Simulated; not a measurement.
# One structure, 3 elements: Cr2C, Mo2C, W2C

Plane-wave DFT with scalar-relativistic PAW potentials, cutoff 420 eV, Γ-centred meshes chosen by cell and gap, Gaussian smearing with energies taken to zero width. Every cell was relaxed (cell and atoms) in a run of its own, within the symmetry of its start. Functional: PBE.

All members share space group P-3m1 and the same sites; only the element on one set of sites changes (Cr, Mo, W). Members needn't be the stable form of their composition. Energies over the elements, where given, are against the elements' standard states in the same functional (H₂, N₂, O₂ and halogens uncorrected, Hg as a solid). The first member:

Space group P-3m1 (No. 164). a = 2.827 Å, b = 2.827 Å, c = 4.258 Å, α = 90.00°, β = 90.00°, γ = 120.00°
| atom | site | symmetry | x | y | z |
| --- | --- | --- | --- | --- | --- |
| Cr | 2d | 3m. | 0.6667 | 0.3333 | 0.2481 |
| C | 1b | -3m. | 0.0000 | 0.0000 | 0.5000 |

```tsv
compound	V (Å³/atom)	a (Å)	c (Å)	energy over elements (eV/atom)
Cr2C	9.83	2.827	4.258	-0.055
W2C	12.65	3.061	4.678	0.042
```

**Question.** Predict the member with Mo.

**Answer.** V (Å³/atom) 12.59, a (Å) 3.059, c (Å) 4.661, energy over elements (eV/atom) -0.072. Interpolating linearly in period between Cr and W would give 11.24 Å³/atom (10.7 % too small), with -0.006 eV/atom over the elements. Over the whole series the volume grows at each step down the group; all are metallic on the mesh; binding against the elements is strongest for Mo. W is hardly larger than Mo here (12.65 against 12.59 Å³/atom), as one expects from the lanthanide contraction and relativistic shrinking of 6s.

Spin-orbit coupling is left out, which matters for the bands of heavy elements. Spin polarisation was left out, and a magnetic state may lie lower.

Run times: 7 timed runs behind this needed 2.5 to 89 s of wall time each (median 17 s), on 1 to 2 threads of Arm Neoverse V1 or Intel Xeon Platinum 8488C (Sapphire Rapids), where recorded. Launch command of the longest: `dft run input.yaml --threads 1 --pin off --max-ram 2560MiB --backend cpu --events-out ev --progress --plain --runs-dir out`. Some hosts were shared, and the program was a development build.
